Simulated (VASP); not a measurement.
GeRh:

```xyz
8
Lattice="4.9084 0.0000 0.0000 0.0000 4.9084 0.0000 0.0000 0.0000 4.9084" Properties=species:S:1:pos:R:3 pbc="T T T"
Ge    0.8162    1.6380    3.2704
Ge    1.6380    3.2704    0.8162
Ge    3.2704    0.8162    1.6380
Ge    4.0922    4.0922    4.0922
Rh    4.3302    3.0324    1.8760
Rh    3.0324    1.8760    4.3302
Rh    1.8760    4.3302    3.0324
Rh    0.5782    0.5782    0.5782
```

The cell is a database's computed one.

* Program: VASP 6.6.1
* Task: relaxation of cell and atoms
* Functional: PBEsol
* Potentials or basis: VASP PAW PBE potentials, release 64 (Ge_d, Rh_pv)
* Cutoff: 600 eV
* k mesh: 8 × 8 × 8
* Occupations: methfessel-paxton, width 0.1 eV
* Spin: no spin polarisation

At the start: pressure -2.8 GPa; volume 14.78 Å³/atom.

Q: Where does the relaxation end?

A: Over 10 steps the energy falls by 8.0 meV/atom and the volume is 14.22 Å³/atom (-3.8 %); space group P2_13 (No. 198, to 0.05 Å).

Step by step:
| step | energy change (eV) | largest force (eV/Å) | pressure (GPa) | volume (Å³) |
| --- | --- | --- | --- | --- |
| 1 | 0.0000 | 0.0994 | -2.76 | 118.25 |
| 2 | 0.0160 | 0.3786 | 4.61 | 113.95 |
| 3 | -0.0164 | 0.2128 | 0.15 | 116.44 |
| 4 | -0.0255 | 0.1911 | 0.06 | 116.17 |
| 5 | -0.0458 | 0.1391 | 0.13 | 115.36 |
| 6 | -0.0586 | 0.1636 | 0.49 | 113.74 |
| 7 | -0.0547 | 0.0791 | -2.20 | 114.85 |
| 8 | -0.0621 | 0.0912 | -0.62 | 114.18 |
| 9 | -0.0580 | 0.1480 | 1.42 | 112.96 |
| 10 | -0.0639 | 0.0063 | 0.07 | 113.74 |

Final structure:
```
CELL_PARAMETERS angstrom
4.84515 0.00000 0.00000
0.00000 4.84515 0.00000
0.00000 0.00000 4.84515
ATOMIC_POSITIONS crystal
Ge 0.16160 0.33840 0.66160
Ge 0.33840 0.66160 0.16160
Ge 0.66160 0.16160 0.33840
Ge 0.83840 0.83840 0.83840
Rh 0.86878 0.63122 0.36878
Rh 0.63122 0.36878 0.86878
Rh 0.36878 0.86878 0.63122
Rh 0.13123 0.13123 0.13123
```

Caveat: the PAW data sets were made with another functional, which shifts forces and pressure a little.

The PBEsol cell relaxation behind this (8 atoms in its input) took 6.7 min (wall time) on 4 MPI ranks of AMD EPYC 9R45 (Zen 5). Launch command: `mpirun -np 4 vasp_std > vasp.out`. The host was shared with other jobs.
